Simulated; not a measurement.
## Structures of Sr$_{2}$NCl: which is lowest?

Plane-wave DFT with scalar-relativistic PAW potentials, cutoff 420 eV, Γ-centred meshes chosen by cell and gap, Gaussian smearing with energies taken to zero width. Every cell was relaxed (cell and atoms) in a run of its own, within the symmetry of its start. Functional: PBEsol.

Relaxed structures (starts from databases or built by putting these elements on another compound's sites):
A. P4/nmm, 8 atoms in the computed cell, a = 4.615 Å, c = 9.505 Å; sites (symmetry × multiplicity) Sr -4m2 × 2 + 4mm × 2, N 4mm × 2, Cl -4m2 × 2; start: built
B. I-42d, 8 atoms in the computed cell, a = 6.935 Å, c = 8.582 Å; sites (symmetry × multiplicity) Sr .2. × 8, N -4.. × 4, Cl -4.. × 4; start: built
C. R-3m, 4 atoms in the computed cell, a = 3.848 Å, c = 20.921 Å; sites (symmetry × multiplicity) Sr 3m × 6, N -3m × 3, Cl -3m × 3; start: database

Task: Rank them by energy. Could pressure change the order?

Result:
```csv
structure,group,E − E(lowest) (meV/atom),V (Å³/atom),gap on mesh (eV)
C,R-3m,0.0,22.35,1.78
B,I-42d,198,25.80,0.71
A,P4/nmm,583,25.30,0.28
```

C is lowest, 198 meV/atom under B. The lowest is also the densest of these, so pressure wouldn't bring one of the others in at first order. Other structures may lie lower than all of these, and vibrations aren't counted.

Cost: 3 timed runs behind this (PBEsol cell relaxation; inputs of 4 to 8 atoms) took 40 to 89 s of wall time each, on one thread of Arm Neoverse V2 or Intel Xeon 6975P-C (Granite Rapids). Launch command: `dft run input.yaml --threads 1 --pin off --max-ram 2560MiB --backend cpu --events-out ev --progress --plain --runs-dir out`. The hosts were shared, so the times are rough. The program was a development build.
